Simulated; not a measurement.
# HgSe: convergence with ecutfock ratio

Crystal: HgSe.

```
Hg Se
1.0
     0.00000    2.90461    2.90461
     2.90461    0.00000    2.90461
     2.90461    2.90461    0.00000
Hg Se
1 1
Direct
  0.00000 0.00000 0.00000
  0.50000 0.50000 0.50000
```

Measurements of this composition are mostly on another form, of space group No. 216.

* Program: an electronic-structure code
* Task: convergence study
* Functional: PBE0
* Potentials or basis: built-in PAW
* Cutoff: 420 eV
* Density cutoff: 1680 eV
* k mesh: 4 × 4 × 4
* Occupations: cold, width 0.1 eV
* Spin: no spin polarisation

These are the settings of the first run; the series varies ecutfock ratio, with any setting tied to it.

Hardware: 2 threads of Arm Neoverse V1, with other jobs on the host.

```
ecutfock ratio  energy less the tightest run, at zero smearing (meV/atom)  SCF cycles  CPU time (s)  peak memory (GiB)
             1                                                      35.26          26            15                0.6
             2                                                      -0.05          27            18               0.66
             3                                                       0.00          26            21               0.74
             4                                                       0.00          26            20               0.74
```

Against the tightest run, the energy stays within 1 meV/atom from 2 on. The tightest run that finished is the yardstick and may itself not be fully converged.

Caveat, for the tightest run too: the k mesh is coarse (spacing up to 0.47 Å⁻¹), so the values aren't converged, least of all with exact exchange. Spin-orbit coupling is left out, which matters for the levels of Hg.
